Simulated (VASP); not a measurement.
**Ga23C3N22 (a cell with a defect): relaxation of the atoms with PBE**

The system is Ga23C3N22 (a cell with a defect).

```
C Ga N
1.0
    -3.21772   -5.57326    5.24406
     6.43545    0.00000    5.24406
    -3.21773    5.57326    5.24406
C Ga N
3 23 22
Direct
  0.84668 0.50001 0.66415
  0.63451 0.45327 0.78776
  0.96117 0.29470 0.61852
  0.66640 0.33306 0.99973
  0.99973 0.66640 0.33306
  0.66640 0.83306 0.49973
  0.99973 0.16640 0.83306
  0.16640 0.33306 0.49973
  0.49973 0.66640 0.83306
  0.83306 0.99973 0.16640
  0.33306 0.49973 0.16640
  0.33306 0.99973 0.66640
  0.16640 0.83306 0.99973
  0.49973 0.16640 0.33306
  0.66640 0.49973 0.33306
  0.49973 0.33306 0.66640
  0.83306 0.66640 0.99973
  0.49973 0.83306 0.16640
  0.83306 0.16640 0.49973
  0.99973 0.33306 0.16640
  0.33306 0.66640 0.49973
  0.66640 0.99973 0.83306
  0.16640 0.49973 0.83306
  0.16640 0.99973 0.33306
  0.99973 0.83306 0.66640
  0.33306 0.16640 0.99973
  0.62527 0.29194 0.45860
  0.45860 0.12527 0.79194
  0.79194 0.45860 0.12527
  0.45860 0.62527 0.29194
  0.79194 0.95860 0.62527
  0.95860 0.12527 0.29194
  0.29194 0.45860 0.62527
  0.62527 0.79194 0.95860
  0.12527 0.29194 0.95860
  0.12527 0.79194 0.45860
  0.95490 0.63603 0.79304
  0.29194 0.95860 0.12527
  0.79548 0.62824 0.45829
  0.95860 0.79194 0.12527
  0.62527 0.95860 0.29194
  0.12527 0.45860 0.29194
  0.45860 0.79194 0.62527
  0.79194 0.12527 0.95860
  0.29194 0.62527 0.95860
  0.29194 0.12527 0.45860
  0.12527 0.95860 0.79194
  0.45860 0.29194 0.12527
```

```json
{
  "Program": "VASP 6.6.1",
  "Task": "relaxation of the atoms",
  "Functional": "PBE",
  "Potentials or basis": "VASP PAW PBE potentials, release 64 (C, Ga_d, N)",
  "Cutoff": "450 eV",
  "k mesh": "2 × 2 × 2",
  "Occupations": "gaussian, width 0.01 eV",
  "Spin": "no spin polarisation",
  "Monkhorst-Pack mesh": "yes"
}
```

| Property | Result |
| --- | --- |
| Energy gained by relaxing | 86.1 meV/atom |
| Ionic steps | 33 |
| Largest force after relaxing | 0.013 eV/Å |

Forces in eV/Å, atoms in the order of the input:
```
C   -0.001  0.001 -0.004
C    0.005  0.010  0.005
C   -0.001  0.004  0.005
Ga  -0.001  0.004 -0.004
Ga   0.000  0.002 -0.001
Ga   0.004 -0.001 -0.001
Ga   0.000  0.001 -0.004
Ga  -0.006 -0.009  0.000
Ga   0.000 -0.004 -0.003
Ga   0.003  0.003 -0.003
Ga  -0.004 -0.003 -0.002
Ga  -0.002 -0.002  0.002
Ga  -0.002 -0.003  0.002
Ga  -0.004  0.001  0.004
Ga  -0.001  0.001 -0.002
Ga   0.000  0.000 -0.001
Ga   0.003 -0.001  0.004
Ga  -0.004 -0.002  0.001
Ga   0.004  0.002 -0.005
Ga  -0.003 -0.002  0.000
Ga  -0.001  0.000  0.001
Ga  -0.001  0.003  0.001
Ga   0.000 -0.002  0.002
Ga  -0.005  0.000 -0.001
Ga   0.006  0.001  0.001
Ga  -0.001 -0.002 -0.002
N    0.003  0.002  0.005
N    0.001 -0.002  0.001
N    0.001 -0.002  0.000
N   -0.006 -0.002 -0.003
N    0.001  0.004  0.004
N    0.003  0.002 -0.002
N    0.001  0.003  0.002
N   -0.006 -0.005 -0.003
N    0.005  0.003 -0.001
N   -0.002  0.004 -0.002
N   -0.001  0.000 -0.002
N    0.001 -0.002 -0.004
N   -0.002  0.004  0.002
N    0.003  0.001  0.001
N    0.000 -0.006  0.003
N    0.003 -0.006 -0.002
N    0.004  0.000 -0.001
N    0.002  0.001  0.003
N    0.000 -0.002 -0.004
N    0.002 -0.002  0.006
N    0.000  0.000  0.000
N   -0.001  0.001  0.000
```

Step by step:
```csv
step,energy change (eV),largest force (eV/Å),pressure (GPa)
1,0.0000,4.0761,-5.07
2,-1.9589,2.9184,-6.21
3,-2.5725,1.6341,-6.03
4,-2.5927,1.4959,-6.19
5,-3.1075,3.1256,-6.24
6,-3.1272,2.6583,-6.29
7,-3.5190,0.8676,-6.94
8,-3.5326,0.7266,-6.88
9,-3.7207,0.8262,-6.80
10,-3.7220,0.8664,-6.77
11,-3.8394,0.5475,-6.51
12,-3.8463,0.7952,-6.44
13,-3.9396,0.4737,-6.41
14,-3.9806,0.5005,-6.34
15,-4.0533,0.4774,-6.21
16,-4.0696,0.5258,-6.09
17,-4.1027,0.2039,-6.00
18,-4.1066,0.2981,-5.95
19,-4.1167,0.3503,-5.97
20,-4.1167,0.3758,-5.97
21,-4.1239,0.0994,-5.92
22,-4.1248,0.0948,-5.89
23,-4.1287,0.0676,-5.88
24,-4.1294,0.0579,-5.87
25,-4.1307,0.0377,-5.85
26,-4.1308,0.0383,-5.84
27,-4.1314,0.0325,-5.83
28,-4.1315,0.0356,-5.83
29,-4.1318,0.0377,-5.81
30,-4.1318,0.0390,-5.80
31,-4.1319,0.0360,-5.80
32,-4.1319,0.0259,-5.80
33,-4.1320,0.0127,-5.80
```

Final structure:
```
C Ga N
1.0
    -3.21772   -5.57326    5.24406
     6.43545    0.00000    5.24406
    -3.21773    5.57326    5.24406
C Ga N
3 23 22
Direct
  0.83984 0.51971 0.66053
  0.70562 0.42437 0.75418
  0.88047 0.33601 0.66430
  0.68038 0.33423 0.99585
  0.00096 0.66073 0.33937
  0.67001 0.83165 0.50918
  0.99010 0.17611 0.83658
  0.19443 0.33724 0.48654
  0.48527 0.68524 0.83531
  0.83373 0.99390 0.17330
  0.33866 0.49837 0.16188
  0.33062 0.00410 0.66755
  0.16091 0.83705 0.00039
  0.50276 0.16168 0.32309
  0.66961 0.49675 0.34147
  0.51494 0.33501 0.66048
  0.83020 0.65968 0.99332
  0.49953 0.83077 0.16841
  0.82682 0.18057 0.50180
  0.00145 0.33022 0.16926
  0.33342 0.66833 0.49768
  0.66820 0.00271 0.83512
  0.15682 0.49492 0.82617
  0.16416 0.99929 0.33108
  0.99594 0.83580 0.66101
  0.33502 0.16826 0.99515
  0.61679 0.28823 0.44644
  0.46085 0.12805 0.78856
  0.79639 0.46055 0.13289
  0.46204 0.62343 0.29294
  0.79177 0.96617 0.62588
  0.95746 0.12547 0.29730
  0.29682 0.45839 0.62628
  0.62334 0.78896 0.95712
  0.12561 0.29251 0.96122
  0.12660 0.79210 0.45688
  0.94047 0.61480 0.76634
  0.29268 0.95916 0.12331
  0.80243 0.61263 0.49467
  0.95643 0.78277 0.12704
  0.62634 0.94862 0.29721
  0.12921 0.45663 0.29281
  0.45741 0.79220 0.62506
  0.79222 0.11624 0.97046
  0.28569 0.62308 0.95383
  0.29099 0.12271 0.45663
  0.11940 0.96263 0.79007
  0.46445 0.29343 0.11567
```

Levels at points of the mesh, in eV from the valence-band top:
| k point | band 206 | band 207 | band 208 | band 209 | band 210 | band 211 | band 212 | band 213 | band 214 | band 215 |
| --- | --- | --- | --- | --- | --- | --- | --- | --- | --- | --- |
| (0.25, 0.25, 0.25) | -1.19 | -1.08 | -0.70 | -0.68 | -0.01 | 2.04 | 2.32 | 2.99 | 3.33 | 3.60 |

Core levels (eV, on the scale of the bands):
```
atom                                                    levels
 1 C                                                 1s -262.1
 2 C                                                 1s -259.7
 3 C                                                 1s -259.6
4 Ga  1s -10217.4, 2s -1250.8, 2p -1087.2, 3s -137.0, 3p -87.7
5 Ga  1s -10217.6, 2s -1251.0, 2p -1087.5, 3s -137.3, 3p -88.0
6 Ga  1s -10217.6, 2s -1250.9, 2p -1087.4, 3s -137.2, 3p -88.0
```

Wall time 44 min on 8 MPI ranks on Intel(R) Xeon(R) Platinum 8259CL CPU @ 2.50GHz (Skylake/Cascade Lake) (shared host), peak memory 0.37 GiB a rank.

Caveat: the cell is charged against a uniform background, so pressure and absolute levels hang on convention; the cutoff is under 1.25 times the usual one of these potentials, so pressure, stress and relaxed cells hold a basis-set (Pulay) error.
